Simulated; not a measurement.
Equation of state of ZnPt$_{3}$ from a dense series

```
CELL_PARAMETERS angstrom
3.89300 0.00000 0.00000
0.00000 3.89300 0.00000
0.00000 0.00000 3.89300
ATOMIC_POSITIONS crystal
Zn 0.00000 0.00000 0.00000
Pt 0.00000 0.50000 0.50000
Pt 0.50000 0.00000 0.50000
Pt 0.50000 0.50000 0.00000
```

Atoms are numbered in the order listed.

The geometry is COD entry 1522607, unchecked; take it as a test cell.

Spin–orbit coupling is left out, though it moves levels of the heavy atoms by tenths of an eV or more.

Theory: DFT, PBEsol, all-electron LAPW, scalar-relativistic.

The runs use a Γ-centred 9×9×9 k mesh, Fermi–Dirac smearing of 0.03 eV, basis error target 1 meV/atom, no spin polarisation.

The cell is scaled evenly. Fractional coordinates are held (clamped ions).

```tsv
V (Å³/atom)	P (GPa)
13.865	13.25
14.455	1.44
14.603	-1.07
14.750	-3.42
14.898	-5.63
15.045	-7.70
15.340	-11.45
15.635	-14.72
```

Fit a third-order Birch–Murnaghan curve to the pressures.

P = (3B0/2)(y^(7/2) − y^(5/2))[1 + (3/4)(B0′ − 4)(y − 1)] with y = (V0/V)^(2/3) fits within 0.01 GPa for V0 = 14.538 Å³/atom, B0 = 246.1 GPa and B0′ = 5.37.

Predict the pressure at the withheld volume, 14.160 Å³/atom.

There y = 1.0177, so the fit gives 6.96 GPa; the run gave 6.97 GPa.

Time and hardware: 9 timed runs behind this (inputs of 4 atoms) took 1.8 to 2.7 min of wall time each (median 2.2 min), on one thread of Arm Neoverse V1 or Arm Neoverse V2. Launch command: `dft run input.yaml --threads 1 --pin off --max-ram 4096MiB --backend cpu --events-out ev --progress --plain --runs-dir out`. The hosts were shared, so the times are rough. The program was a development build.
